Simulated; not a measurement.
Input file:

```yaml
crystal:
  lattice:
    - [6.2188310403, 0.0, 0.0]
    - [0.0, 4.9787845624, 0.0]
    - [0.0, 0.0, 24.2832766065]
  atoms:
    - { symbol: Al, position: [0.5, 0.9984424904, 0.3294448328] }
    - { symbol: Al, position: [0.0, 0.9984424904, 0.3294448328] }
    - { symbol: "N", position: [0.5, 0.6165575096, 0.3294448328] }
    - { symbol: "N", position: [0.0, 0.6165575096, 0.3294448328] }
    - { symbol: Al, position: [0.75, 0.4984424904, 0.3664089937] }
    - { symbol: Al, position: [0.25, 0.4984424904, 0.3664089937] }
    - { symbol: "N", position: [0.75, 0.1165575096, 0.3664089937] }
    - { symbol: "N", position: [0.25, 0.1165575096, 0.3664089937] }
    - { symbol: Al, position: [0.75, 0.9984424904, 0.4403373155] }
    - { symbol: Al, position: [0.25, 0.9984424904, 0.4403373155] }
    - { symbol: "N", position: [0.75, 0.6165575096, 0.4403373155] }
    - { symbol: "N", position: [0.25, 0.6165575096, 0.4403373155] }
    - { symbol: Al, position: [0.0, 0.4965143247, 0.4753070778] }
    - { symbol: Al, position: [0.5, 0.4965143247, 0.4753070778] }
    - { symbol: "N", position: [0.0, 0.1162351763, 0.4762268739] }
    - { symbol: "N", position: [0.5, 0.1162351763, 0.4762268739] }
    - { symbol: Al, position: [0.0, 1.0043883743, 0.5539812608] }
    - { symbol: Al, position: [0.5, 1.0043883743, 0.5539812608] }
    - { symbol: "N", position: [0.0, 0.6226809239, 0.5512942556] }
    - { symbol: "N", position: [0.5, 0.6226809239, 0.5512942556] }
    - { symbol: Al, position: [0.25, 0.4727364404, 0.5774216903] }
    - { symbol: Al, position: [0.75, 0.4727364404, 0.5774216903] }
    - { symbol: "N", position: [0.25, 0.1199543179, 0.5862447985] }
    - { symbol: "N", position: [0.75, 0.1199543179, 0.5862447985] }
    - { symbol: "N", position: [0.875, 1.0621713461, 0.6904317269] }
    - { symbol: "N", position: [0.7217599957, 1.218335387, 0.6904317269] }
    - { symbol: O, position: [0.5712444531, 1.3717089849, 0.6904317269] }
basis:
  ecutwfc: 420
kpoints:
  mp_grid: { grid: [3, 3, 1] }
hamiltonian:
  xc: pbe
  dispersion: d3bj
scf:
  occupations: { method: gaussian, width: 0.05 }
output:
  forces: true
  eigenvalues: true
relax:
  adjacent_minimum: "off"
  f_tol: 0.04
  max_steps: 100
  constraints: [{ sites: [0, 1, 2, 3, 4, 5, 6, 7, 8, 9, 10, 11] }]
efield:
  axis: 3
  dipole_correction: true
  ramp_width: 0.04
```

Command:
```bash
dft run input.yaml --threads 2 --pin off --max-ram 5120MiB --backend cpu --events-out ev --progress --plain --runs-dir out
```

Theory: DFT PBE+D3(BJ), scalar-relativistic, plane waves, PAW.

From the run's log, abridged:

```
Pseudopotentials: kind: paw
Pseudopotential: Al, paw, valence charge 3, recommended cutoff 420 eV (normal)
Pseudopotential: N, paw, valence charge 5, recommended cutoff 420 eV (normal)
Pseudopotential: O, paw, valence charge 6, recommended cutoff 420 eV (normal)
Functional definition: PBE
Crystal: 27 atoms, lattice volume = 751.864 Å³
Basis set: ecut = 420 eV, 14749 PW (Γ), exchange–correlation on 90×72×360 points (8 copies of the dense FFT grid, shifted against one another)
Bands: 83, of which v1, the nominal top of the filled ones, is band 56 counted from 1 (55 counted from 0)
Symmetry: 1 space group operations
Space group: P1 (ITA 1), of the structure as read, at distance tolerance 9.1e-5 Å
k-points: 5 of 9 (time reversal used)
Initial density: superposition of atomic densities (neutral atoms: chi_scale 0, normalization atom), corrected by the library's trained network
Initial wavefunctions: pseudopotential atomic-orbital guess
Functional: x = pbe(κ = 0.804, μ = 0.21951497), c = pbe(β = 0.06672455)
SCF iter   1: F=—  HF=-12418.854465 eV  |F-HF|=—  |Δ(HF+E_count)|=         —  Δρ=2.99e-3  dr2=1.00e-1  ethr=1.77e-3  p=-0.082 e·Å  D=-1.96e-2 V/Å  ΔV_dip=0.48 eV  dr2_dipole=1.63e-4  V_vac-E_F(+/−)=4.65/4.17 eV  ⟨swp⟩=7.4  Hψ=2222  notcnv=0  defer=74
efield: sawtooth ramp at fractional position 0.9899 (placed from the atoms, in the widest stretch of the axis that holds none; the zero of the levels goes with the place), width 0.0400; the density the first Hamiltonian is built on has a dipole p = -0.082 e·Å; the dipole correction subtracts the counter field D = -1.96e-2 V/Å, which shifts the + side's vacuum level by +0.48 eV against the − side's; the planar-averaged density in the ramp window peaks in size at 1.1e-5 e/Å³
SCF iter   2: F=—  HF=-12418.849401 eV  |F-HF|=—  |Δ(HF+E_count)|=   5.06e-3  Δρ=2.87e-3  dr2=6.12e-2  ethr=8.96e-5  p=-0.077 e·Å  D=-1.85e-2 V/Å  ΔV_dip=0.45 eV  dr2_dipole=1.49e-4  V_vac-E_F(+/−)=4.68/4.23 eV  ⟨swp⟩=2.0  Hψ=789  notcnv=0  defer=106
SCF iter   3: F=—  HF=-12418.843162 eV  |F-HF|=—  |Δ(HF+E_count)|=   6.24e-3  Δρ=1.21e-3  dr2=1.38e-2  ethr=5.47e-5  p=-0.070 e·Å  D=-1.69e-2 V/Å  ΔV_dip=0.41 eV  dr2_dipole=8.13e-6  V_vac-E_F(+/−)=4.63/4.22 eV  ⟨swp⟩=2.0  Hψ=617  notcnv=0  defer=106
SCF iter   4: F=—  HF=-12418.842021 eV  |F-HF|=—  |Δ(HF+E_count)|=   1.14e-3  Δρ=5.66e-4  dr2=2.63e-3  ethr=1.23e-5  p=-0.063 e·Å  D=-1.52e-2 V/Å  ΔV_dip=0.37 eV  dr2_dipole=2.27e-8  V_vac-E_F(+/−)=4.59/4.22 eV  ⟨swp⟩=2.0  Hψ=579  notcnv=0  defer=106
SCF iter   5: F=—  HF=-12418.842212 eV  |F-HF|=—  |Δ(HF+E_count)|=   1.91e-4  Δρ=1.73e-4  dr2=1.95e-4  ethr=2.35e-6  p=-0.059 e·Å  D=-1.41e-2 V/Å  ΔV_dip=0.34 eV  dr2_dipole=1.88e-7  V_vac-E_F(+/−)=4.57/4.22 eV  ⟨swp⟩=2.0  Hψ=714  notcnv=0  defer=106
SCF iter   6: F=-12418.842307 eV  HF=-12418.842308 eV  |F-HF|=9.58e-7  |Δ(HF+E_count)|=   9.58e-5  Δρ=6.37e-5  dr2=2.74e-5  ethr=3.57e-8  p=-0.057 e·Å  D=-1.38e-2 V/Å  ΔV_dip=0.33 eV  dr2_dipole=1.62e-9  V_vac-E_F(+/−)=4.56/4.22 eV  ⟨swp⟩=26.2  Hψ=3731  notcnv=0
SCF 1 converged in 6 iterations: F = -12418.842307 eV  dr2 = 2.74e-5
relax step   1: F+E_penalty+E_count = -12418.84230681 eV  Δ(F+E_penalty+E_count) = +0.000e0 eV  max|allowed force component| = 6.054e0 eV/Å  Δτ_max = 0.0000 Å  (6 SCF iters, dr2 threshold 4.00e-5 eV, accepted)
Initial density: handed on by an earlier stage of this run
Initial wavefunctions: those handed on with the density
SCF iter   1: F=—  HF=-12419.509697 eV  |F-HF|=—  |Δ(HF+E_count)|=         —  Δρ=8.94e-3  dr2=2.76e-1  ethr=2.43e-4  p=-0.057 e·Å  D=-1.38e-2 V/Å  ΔV_dip=0.33 eV  dr2_dipole=2.61e-4  V_vac-E_F(+/−)=4.56/4.22 eV  ⟨swp⟩=1.4  Hψ=1706  notcnv=0  defer=102
efield: sawtooth ramp at fractional position 0.9899 (handed on by an earlier solve), width 0.0400; the density the first Hamiltonian is built on has a dipole p = -0.057 e·Å; the dipole correction subtracts the counter field D = -1.38e-2 V/Å, which shifts the + side's vacuum level by +0.33 eV against the − side's; the planar-averaged density in the ramp window peaks in size at 5.3e-7 e/Å³
SCF iter   2: F=—  HF=-12419.438795 eV  |F-HF|=—  |Δ(HF+E_count)|=   7.09e-2  Δρ=3.94e-3  dr2=5.37e-2  ethr=2.43e-4  p=-0.047 e·Å  D=-1.13e-2 V/Å  ΔV_dip=0.27 eV  dr2_dipole=1.01e-5  V_vac-E_F(+/−)=4.50/4.22 eV  ⟨swp⟩=3.0  Hψ=624  notcnv=0  defer=102
SCF iter   3: F=—  HF=-12419.434012 eV  |F-HF|=—  |Δ(HF+E_count)|=   4.78e-3  Δρ=2.39e-3  dr2=3.75e-2  ethr=4.80e-5  p=-0.041 e·Å  D=-9.84e-3 V/Å  ΔV_dip=0.24 eV  dr2_dipole=3.69e-6  V_vac-E_F(+/−)=4.46/4.22 eV  ⟨swp⟩=2.0  Hψ=790  notcnv=0  defer=103
SCF iter   4: F=—  HF=-12419.428724 eV  |F-HF|=—  |Δ(HF+E_count)|=   5.29e-3  Δρ=8.19e-4  dr2=4.26e-3  ethr=3.35e-5  p=-0.038 e·Å  D=-9.22e-3 V/Å  ΔV_dip=0.22 eV  dr2_dipole=6.06e-6  V_vac-E_F(+/−)=4.44/4.22 eV  ⟨swp⟩=2.0  Hψ=614  notcnv=0  defer=103
SCF iter   5: F=—  HF=-12419.428196 eV  |F-HF|=—  |Δ(HF+E_count)|=   5.28e-4  Δρ=2.90e-4  dr2=3.40e-4  ethr=3.81e-6  p=-0.036 e·Å  D=-8.57e-3 V/Å  ΔV_dip=0.21 eV  dr2_dipole=2.07e-7  V_vac-E_F(+/−)=4.43/4.22 eV  ⟨swp⟩=2.0  Hψ=490  notcnv=0  defer=103
SCF iter   6: F=-12419.428204 eV  HF=-12419.428199 eV  |F-HF|=4.92e-6  |Δ(HF+E_count)|=   3.07e-6  Δρ=6.50e-5  dr2=2.12e-5  ethr=8.93e-8  p=-0.034 e·Å  D=-8.22e-3 V/Å  ΔV_dip=0.20 eV  dr2_dipole=8.46e-9  V_vac-E_F(+/−)=4.42/4.22 eV  ⟨swp⟩=18.8  Hψ=2743  notcnv=0
SCF 2 converged in 6 iterations: F = -12419.428204 eV  dr2 = 2.12e-5
relax step   2: F+E_penalty+E_count = -12419.42820361 eV  Δ(F+E_penalty+E_count) = -5.859e-1 eV  max|allowed force component| = 1.785e0 eV/Å  Δτ_max = 0.1947 Å  (6 SCF iters, dr2 threshold 1.00e-4 eV, accepted)
SCF iter   1: F=—  HF=-12419.596471 eV  |F-HF|=—  |Δ(HF+E_count)|=         —  Δρ=1.02e-2  dr2=2.62e-1  ethr=2.31e-4  p=-0.034 e·Å  D=-8.22e-3 V/Å  ΔV_dip=0.20 eV  dr2_dipole=2.53e-4  V_vac-E_F(+/−)=4.42/4.22 eV  ⟨swp⟩=2.0  Hψ=1641  notcnv=0  defer=101
efield: sawtooth ramp at fractional position 0.9899 (handed on by an earlier solve), width 0.0400; the density the first Hamiltonian is built on has a dipole p = -0.034 e·Å; the dipole correction subtracts the counter field D = -8.22e-3 V/Å, which shifts the + side's vacuum level by +0.20 eV against the − side's; the planar-averaged density in the ramp window peaks in size at 4.6e-7 e/Å³
SCF iter   2: F=—  HF=-12419.539045 eV  |F-HF|=—  |Δ(HF+E_count)|=   5.74e-2  Δρ=4.56e-3  dr2=4.30e-2  ethr=2.31e-4  p=-0.047 e·Å  D=-1.14e-2 V/Å  ΔV_dip=0.28 eV  dr2_dipole=1.70e-5  V_vac-E_F(+/−)=4.50/4.22 eV  ⟨swp⟩=3.0  Hψ=625  notcnv=0  defer=101
   ...
SCF iter   2: F=—  HF=-12419.782610 eV  |F-HF|=—  |Δ(HF+E_count)|=   1.58e-2  Δρ=1.96e-3  dr2=1.07e-2  ethr=5.53e-5  p=0.141 e·Å  D=3.39e-2 V/Å  ΔV_dip=-0.82 eV  dr2_dipole=6.38e-5  V_vac-E_F(+/−)=3.40/4.22 eV  ⟨swp⟩=2.0  Hψ=776  notcnv=0  defer=102
SCF iter   3: F=—  HF=-12419.781601 eV  |F-HF|=—  |Δ(HF+E_count)|=   1.01e-3  Δρ=1.16e-3  dr2=1.02e-2  ethr=9.52e-6  p=0.153 e·Å  D=3.68e-2 V/Å  ΔV_dip=-0.89 eV  dr2_dipole=1.28e-4  V_vac-E_F(+/−)=3.33/4.22 eV  ⟨swp⟩=2.0  Hψ=608  notcnv=0  defer=102
SCF iter   4: F=—  HF=-12419.779897 eV  |F-HF|=—  |Δ(HF+E_count)|=   1.70e-3  Δρ=3.26e-4  dr2=4.00e-4  ethr=9.13e-6  p=0.146 e·Å  D=3.52e-2 V/Å  ΔV_dip=-0.86 eV  dr2_dipole=6.45e-6  V_vac-E_F(+/−)=3.37/4.22 eV  ⟨swp⟩=2.0  Hψ=597  notcnv=0  defer=102
SCF iter   5: F=—  HF=-12419.779886 eV  |F-HF|=—  |Δ(HF+E_count)|=   1.18e-5  Δρ=1.25e-4  dr2=7.94e-5  ethr=3.57e-7  p=0.149 e·Å  D=3.58e-2 V/Å  ΔV_dip=-0.87 eV  dr2_dipole=8.87e-8  V_vac-E_F(+/−)=3.35/4.22 eV  ⟨swp⟩=2.0  Hψ=656  notcnv=0  defer=103
SCF iter   6: F=-12419.779876 eV  HF=-12419.779875 eV  |F-HF|=7.78e-7  |Δ(HF+E_count)|=   1.07e-5  Δρ=2.12e-5  dr2=2.03e-6  ethr=3.78e-8  p=0.149 e·Å  D=3.58e-2 V/Å  ΔV_dip=-0.87 eV  dr2_dipole=2.09e-10  V_vac-E_F(+/−)=3.35/4.22 eV  ⟨swp⟩=18.4  Hψ=2500  notcnv=0
SCF 12 converged in 6 iterations: F = -12419.779876 eV  dr2 = 2.03e-6
relax step  12: F+E_penalty+E_count = -12419.77987580 eV  Δ(F+E_penalty+E_count) = -5.010e-3 eV  max|allowed force component| = 1.400e-1 eV/Å  Δτ_max = 0.0969 Å  (6 SCF iters, dr2 threshold 4.23e-5 eV, accepted)
SCF iter   1: F=—  HF=-12419.783709 eV  |F-HF|=—  |Δ(HF+E_count)|=         —  Δρ=9.25e-4  dr2=3.37e-3  ethr=3.29e-5  p=0.149 e·Å  D=3.58e-2 V/Å  ΔV_dip=-0.87 eV  dr2_dipole=1.62e-6  V_vac-E_F(+/−)=3.35/4.22 eV  ⟨swp⟩=3.0  Hψ=836  notcnv=0  defer=108
efield: sawtooth ramp at fractional position 0.9899 (handed on by an earlier solve), width 0.0400; the density the first Hamiltonian is built on has a dipole p = 0.149 e·Å; the dipole correction subtracts the counter field D = 3.58e-2 V/Å, which shifts the + side's vacuum level by -0.87 eV against the − side's; the planar-averaged density in the ramp window peaks in size at 4.1e-7 e/Å³
SCF iter   2: F=—  HF=-12419.782867 eV  |F-HF|=—  |Δ(HF+E_count)|=   8.41e-4  Δρ=4.40e-4  dr2=6.26e-4  ethr=3.01e-6  p=0.148 e·Å  D=3.55e-2 V/Å  ΔV_dip=-0.86 eV  dr2_dipole=7.96e-7  V_vac-E_F(+/−)=3.36/4.22 eV  ⟨swp⟩=2.0  Hψ=658  notcnv=0  defer=108
SCF iter   3: F=—  HF=-12419.782810 eV  |F-HF|=—  |Δ(HF+E_count)|=   5.71e-5  Δρ=1.99e-4  dr2=3.04e-4  ethr=5.59e-7  p=0.150 e·Å  D=3.60e-2 V/Å  ΔV_dip=-0.87 eV  dr2_dipole=5.32e-6  V_vac-E_F(+/−)=3.35/4.22 eV  ⟨swp⟩=2.0  Hψ=575  notcnv=0  defer=108
SCF iter   4: F=—  HF=-12419.782755 eV  |F-HF|=—  |Δ(HF+E_count)|=   5.53e-5  Δρ=7.13e-5  dr2=3.10e-5  ethr=2.71e-7  p=0.148 e·Å  D=3.57e-2 V/Å  ΔV_dip=-0.87 eV  dr2_dipole=3.23e-7  V_vac-E_F(+/−)=3.35/4.22 eV  ⟨swp⟩=2.0  Hψ=491  notcnv=0  defer=108
SCF iter   5: F=—  HF=-12419.781862 eV  |F-HF|=—  |Δ(HF+E_count)|=   8.93e-4  Δρ=2.53e-5  dr2=4.18e-6  ethr=2.77e-8  p=0.149 e·Å  D=3.58e-2 V/Å  ΔV_dip=-0.87 eV  dr2_dipole=8.76e-10  V_vac-E_F(+/−)=3.35/4.22 eV  ⟨swp⟩=2.0  Hψ=575  notcnv=0  defer=108
SCF iter   6: F=—  HF=-12419.781861 eV  |F-HF|=—  |Δ(HF+E_count)|=   4.41e-7  Δρ=6.32e-6  dr2=1.89e-7  ethr=3.74e-9  p=0.149 e·Å  D=3.58e-2 V/Å  ΔV_dip=-0.87 eV  dr2_dipole=2.68e-11  V_vac-E_F(+/−)=3.35/4.22 eV  ⟨swp⟩=2.0  Hψ=538  notcnv=0  defer=108
SCF iter   7: F=-12419.781861 eV  HF=-12419.781861 eV  |F-HF|=1.84e-8  |Δ(HF+E_count)|=   1.17e-7  Δρ=2.38e-6  dr2=4.00e-8  ethr=8.93e-11  p=0.149 e·Å  D=3.58e-2 V/Å  ΔV_dip=-0.87 eV  dr2_dipole=1.37e-10  V_vac-E_F(+/−)=3.35/4.22 eV  ⟨swp⟩=15.6  Hψ=2402  notcnv=0
SCF 13 converged in 7 iterations: F = -12419.781861 eV  dr2 = 4.00e-8
relax step  13: F+E_penalty+E_count = -12419.78186136 eV  Δ(F+E_penalty+E_count) = -1.986e-3 eV  max|allowed force component| = 7.987e-3 eV/Å  Δτ_max = 0.0178 Å  (7 SCF iters, accepted)
SCF converged after 7 iterations
Free energy (F): -12419.781861 eV
Harris-Foulkes:  -12419.781861 eV  (|F-HF|=1.84e-8)
Internal energy: -12419.781861 eV  (E = F + TS)
E sigma→0 (E₀):  -12419.781861 eV
Fermi energy:    0.706067 eV
Dipole field:    D = 0.035814 V/Å  (p = 0.148809 e·Å, saw-weighted, corrected)
Work function:   Φ+ = 3.3514 eV   Φ− = 4.2211 eV
Levels:          The Fermi level and band energies are counted from a zero that moves with the ramp; work functions are not
--- Per-component energies (eV) ---
  E_band       = -735.836474
  E_kinetic    = 2323.993849
  E_local      = -56026.259947  (includes V_loc(G=0)·N_el)
  E_nonlocal   = 809.851435
  E_hartree    = 27015.238837
  E_xc         = -1402.376600
  E_vxc        = -1523.650287  (∫ρ·V_xc dr)
  E_paw        = -7553.378759  (= ΣΔE_a)
  E_vpaw       = -352.030657  (= ΣTr[D̂ρ^β])
  E_aug_tail   = 0.003755  (compensation charges beyond the density's cutoff)
  E_efield     = 0.002665  (sawtooth field / dipole correction)
  E_vefield    = 1.777628  (∫n·V_field dr)
  E_ewald      = 22418.227191
  E_disp       = -5.084285  (pairwise vdW)
  E_smearing   =  0.000000  (= −TS)
--- Forces (eV/Å), atoms counted from 1 ---
  atom   1  Al    -0.00490837    -1.81534145     1.87707483
  atom   2  Al     0.00491303    -1.81532450     1.87729951
  atom   3  N      0.00202442     0.80328956     0.34498521
  atom   4  N     -0.00196959     0.80319360     0.34523082
  atom   5  Al    -0.00032180     1.02206353    -1.72046356
  atom   6  Al     0.00052415     1.01619033    -1.70598182
  atom   7  N     -0.00015803     0.32180889    -1.29317188
  atom   8  N      0.00020147     0.32151632    -1.31111402
  atom   9  Al    -0.00080872    -0.32131248     0.37339500
  atom  10  Al     0.00172309    -0.33485645     0.33101019
  atom  11  N     -0.00010670     0.02099583     0.39808759
  atom  12  N      0.00333686    -0.01913577     0.48099167
  atom  13  Al     0.00142798    -0.00099739     0.00221066
  atom  14  Al    -0.00159226    -0.00073451     0.00063770
  atom  15  N     -0.00131824    -0.00087361    -0.00177306
  atom  16  N      0.00080626    -0.00134245    -0.00302346
  atom  17  Al     0.00056485    -0.00705530    -0.00073364
  atom  18  Al     0.00017157    -0.00798668    -0.00205762
  atom  19  N      0.00003285     0.00311583     0.00104187
  atom  20  N     -0.00146648     0.00437492     0.00056886
  atom  21  Al    -0.00047062     0.00090376     0.00092808
  atom  22  Al    -0.00181828    -0.00345468    -0.00403827
  atom  23  N      0.00109730     0.00367416     0.00255042
  atom  24  N     -0.00006108     0.00736852     0.00739694
  atom  25  N      0.00090959    -0.00309303     0.00379973
  atom  26  N     -0.00252237    -0.00396488    -0.00313619
  atom  27  O     -0.00017701     0.00720479    -0.00163436
--- Band table (eV; the first three rows and the last of 5) ---
  k-point 0: bands = ["-27.4687", "-23.5260", "-15.6448", "-14.9891", "-14.1662", "-14.1455", "-14.1318", "-13.4535", "-13.3330", "-13.1924", "-12.7427", "-12.5456", "-12.2812", "-12.0222", "-11.8477", "-10.0828", "-10.0650", "-7.7198", "-6.3583", "-5.8809", "-5.7376", "-5.6911", "-5.4925", "-5.1706", "-5.0011", "-4.9199", "-4.7693", "-4.3559", "-4.3479", "-4.2151", "-4.1815", "-4.1349", "-3.8112", "-3.6086", "-3.5640", "-3.3761", "-2.7460", "-2.5441", "-2.4873", "-2.4825", "-2.3438", "-2.2390", "-2.1732", "-1.7813", "-1.7552", "-1.6848", "-1.5705", "-1.3214", "-1.1822", "-0.8585", "-0.6573", "-0.6376", "-0.5145", "-0.3287", "-0.2088", "-0.0671", "1.4781", "2.0352", "2.0584", "2.5789", "2.92 ...
  k-point 1: bands = ["-27.4658", "-23.5327", "-15.2795", "-14.7968", "-14.1220", "-14.0330", "-13.9756", "-13.9599", "-13.4790", "-13.2979", "-13.0062", "-12.5403", "-12.4919", "-11.9720", "-11.8366", "-10.1271", "-10.0540", "-7.7835", "-6.1573", "-6.0642", "-5.9196", "-5.7698", "-5.7371", "-5.2891", "-5.2496", "-5.1929", "-5.0148", "-4.8739", "-4.8308", "-4.6546", "-3.4728", "-3.4096", "-3.2686", "-2.9463", "-2.8378", "-2.6276", "-2.6257", "-2.5460", "-2.4586", "-2.2582", "-2.2526", "-2.2272", "-1.7432", "-1.6862", "-1.6642", "-1.5194", "-1.4798", "-1.4607", "-1.4290", "-1.3586", "-0.7908", "-0.7037", "-0.4376", "-0.3715", "-0.2069", "-0.0682", "1.7945", "1.8546", "2.1126", "2.7817", "2.96 ...
  k-point 2: bands = ["-27.4686", "-23.5259", "-15.3987", "-14.7852", "-14.7594", "-14.3123", "-13.9608", "-13.5705", "-13.3380", "-13.1591", "-12.6688", "-12.5555", "-12.2055", "-12.0717", "-11.8503", "-10.0826", "-10.0668", "-7.7186", "-6.0559", "-5.5010", "-5.3920", "-5.3214", "-5.2094", "-5.1583", "-5.0415", "-4.8290", "-4.6937", "-4.4534", "-4.3809", "-4.3335", "-4.0544", "-3.9760", "-3.8543", "-3.6695", "-3.5975", "-3.2661", "-3.2115", "-3.1037", "-3.0171", "-2.7960", "-2.4561", "-2.2612", "-2.0662", "-2.0480", "-1.7015", "-1.6582", "-1.4369", "-1.3833", "-1.3474", "-1.2848", "-0.9281", "-0.8634", "-0.5677", "-0.4256", "-0.2866", "-0.1934", "1.8984", "1.9866", "2.0789", "2.5065", "3.01 ...
  k-point 4: bands = ["-27.4658", "-23.5328", "-15.0524", "-14.6098", "-14.4825", "-14.1821", "-13.9681", "-13.7952", "-13.6402", "-13.4474", "-12.8754", "-12.6110", "-12.4090", "-12.1261", "-11.8360", "-10.1267", "-10.0555", "-7.7821", "-5.7146", "-5.6497", "-5.6141", "-5.3857", "-5.2679", "-5.2136", "-5.1339", "-5.0221", "-4.9395", "-4.8156", "-4.6269", "-4.4417", "-4.0600", "-3.8882", "-3.4067", "-3.3409", "-3.2837", "-2.9738", "-2.9376", "-2.6181", "-2.5591", "-2.5433", "-2.4512", "-2.2662", "-2.0347", "-1.8872", "-1.7650", "-1.4980", "-1.4085", "-1.3868", "-1.3052", "-1.2695", "-1.2436", "-0.9015", "-0.5297", "-0.3961", "-0.2014", "-0.1066", "1.8673", "2.0011", "2.0847", "2.4593", "3.24 ...
--- Relaxed structure (13 steps of the walk, 13 accepted, 0 SCFs on fresh bases) ---
  F+E_penalty+E_count = -12419.78186136 eV   max|allowed force component| = 7.987e-3 eV/Å
  atoms:
    - { symbol: Al, position: [0.5, 0.9984424904, 0.32944483] }
    - { symbol: Al, position: [0.0, 0.9984424904, 0.32944483] }
    - { symbol: N, position: [0.5, 0.6165575096, 0.32944483] }
    - { symbol: N, position: [0.0, 0.6165575096, 0.32944483] }
    - { symbol: Al, position: [0.75, 0.49844249, 0.36640899] }
    - { symbol: Al, position: [0.25, 0.49844249, 0.36640899] }
    - { symbol: N, position: [0.75, 0.1165575096, 0.36640899] }
    - { symbol: N, position: [0.25, 0.1165575096, 0.36640899] }
    - { symbol: Al, position: [0.75, 0.9984424904, 0.44033731] }
    - { symbol: Al, position: [0.25, 0.9984424904, 0.44033731] }
    - { symbol: N, position: [0.75, 0.6165575096, 0.44033731] }
    - { symbol: N, position: [0.25, 0.6165575096, 0.44033731] }
    - { symbol: Al, position: [-0.00057531, 0.49681901, 0.47537025] }
    - { symbol: Al, position: [0.50060347, 0.49682390, 0.47538400] }
    - { symbol: N, position: [0.00026717, 0.11633424, 0.47627836] }
    - { symbol: N, position: [0.49973989, 0.11632880, 0.47629190] }
    - { symbol: Al, position: [-0.00069434, 1.00372931, 0.55378137] }
    - { symbol: Al, position: [0.50076110, 1.00375271, 0.55380543] }
    - { symbol: N, position: [-0.00059062, 0.62178013, 0.55116279] }
    - { symbol: N, position: [0.50078507, 0.62177053, 0.55119516] }
    - { symbol: Al, position: [0.25007421, 0.47198553, 0.57622218] }
    - { symbol: Al, position: [0.75013524, 0.47531968, 0.57942094] }
    - { symbol: N, position: [0.25000219, 0.11947972, 0.58689895] }
    - { symbol: N, position: [0.75005603, 0.11874993, 0.58610999] }
    - { symbol: N, position: [0.75394839, 1.17438320, 0.72357059] }
    - { symbol: N, position: [0.75287499, 1.35854678, 0.69661841] }
    - { symbol: O, position: [0.75172050, 1.55975375, 0.66892839] }
```

The relaxation met its thresholds.

It took 4.6 min on 2 threads of Arm Neoverse V2, on a shared host, peak memory 1.1 GiB.